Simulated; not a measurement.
MgCd, one cell by several methods

```
Mg Cd
1.0
     4.96033    0.00000    0.00000
     0.00000    3.23283    0.00000
     0.00000    0.00000    5.21396
Mg Cd
2 2
Direct
  0.25000 0.50000 0.31317
  0.75000 0.50000 0.68683
  0.25000 0.00000 0.81746
  0.75000 0.00000 0.18254
```

Atoms are numbered in the order listed.

The cell is the one relaxed in the Materials Project (mp-11307), not relaxed further here; entries there can be hypothetical.

All numbers are computed: DFT, r2SCAN, PAW with the program's default frozen-core files, scalar-relativistic; DFT, r2SCAN, all-electron PAW with datasets made for the crystal, scalar-relativistic; DFT, r2SCAN, all-electron LAPW, scalar-relativistic.

For PAW: a Γ-centred 8×13×8 k mesh, Fermi–Dirac smearing of 0.05 eV, cutoff 500 eV, no spin polarisation; the PAW files were made with PBE, and the program remakes their frozen cores for this functional. The crystal-made all-electron datasets (AE datasets) take a cutoff of 240 eV at this cell. LAPW targets a basis error of 1 meV/atom. The runs share mesh, smearing and spin set-up. Plane-wave (PAW) pressures include the program's estimate of the Pulay term.

Stress and pressure are positive in compression.

Spin–orbit coupling is left out, which moves gradients at and beside heavy atoms by some per cent and at worst by a factor of two.

In a metal, gradients converge slowly with the k mesh: the values move by tens of per cent from one mesh to another, at times in sign, so only the comparison on one mesh counts.

Levels count from the Fermi level.

```
                             quantity     PAW  AE datasets    LAPW
                       pressure (GPa)   -0.06        -0.05   -0.05
                      stress xx (GPa)   -0.17        -0.16   -0.16
                      stress yy (GPa)    0.08         0.09    0.08
                      stress zz (GPa)   -0.08        -0.07   -0.07
               force on Mg1, z (eV/Å)   0.025        0.026   0.026
       highest filled level at Z (eV)  -0.164       -0.167  -0.167
         lowest empty level at Z (eV)   0.172        0.172   0.172
       highest filled level at X (eV)  -1.284       -1.286  -1.286
         lowest empty level at X (eV)   0.195        0.194   0.194
       highest filled level at Y (eV)  -4.364       -4.367  -4.367
         lowest empty level at Y (eV)   0.845        0.847   0.847
field gradient Vzz at Cd3 (10²¹ V/m²)    1.34         1.37       –
```

PAW's pressure differs from the LAPW value by about 0.01 GPa or less.

Run times: 3 timed runs behind this (inputs of 4 atoms) needed 1.9 to 3.9 min of wall time each, on one thread (processor not recorded). Launch command: `dft run input.yaml --threads 1 --pin off --max-ram 3072MiB --backend cpu --events-out ev --progress --plain --runs-dir out`. The program was a development build.
